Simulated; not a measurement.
**InP: the effect of functional**

Crystal: InP.

```xyz
2
Lattice="0.0000 2.9499 2.9499 2.9499 0.0000 2.9499 2.9499 2.9499 0.0000" Properties=species:S:1:pos:R:3 pbc="T T T"
In    0.0000    0.0000    0.0000
P     4.4249    4.4249    4.4249
```

The cell isn't the ideal one: volume scaled by 1.02.

Alike in all runs:

- Program: an electronic-structure code
- Task: single point
- Potentials or basis: all-electron LAPW, scalar-relativistic
- Basis error allowed: 0.001 eV/atom
- k mesh: 8 × 8 × 8
- Occupations: fermi-dirac, width 0.05 eV
- Spin: no spin polarisation

```tsv
functional	cutoff	gap on the mesh (eV)	pressure (GPa)
LDA	241 eV (chosen from the basis error)	0.37	-2.4
PBEsol	241 eV (chosen from the basis error)	0.51	-0.7
r2SCAN	240 eV (chosen from the basis error)	?	?
```

Task: What does the run with functional r2SCAN give?

Result: gap on the mesh 1.05 eV; pressure 0.2 GPa.

Caveats: spin-orbit coupling is left out, which moves the levels of the heavy elements.

Wall times with 2 atoms in the input: LDA single point, 18 s; PBEsol single point, 18 s; r2SCAN single point, 22 s. They ran on one thread of Arm Neoverse N1. This isn't a like-for-like benchmark. The hosts were shared, so the times are rough. The program was a development build.
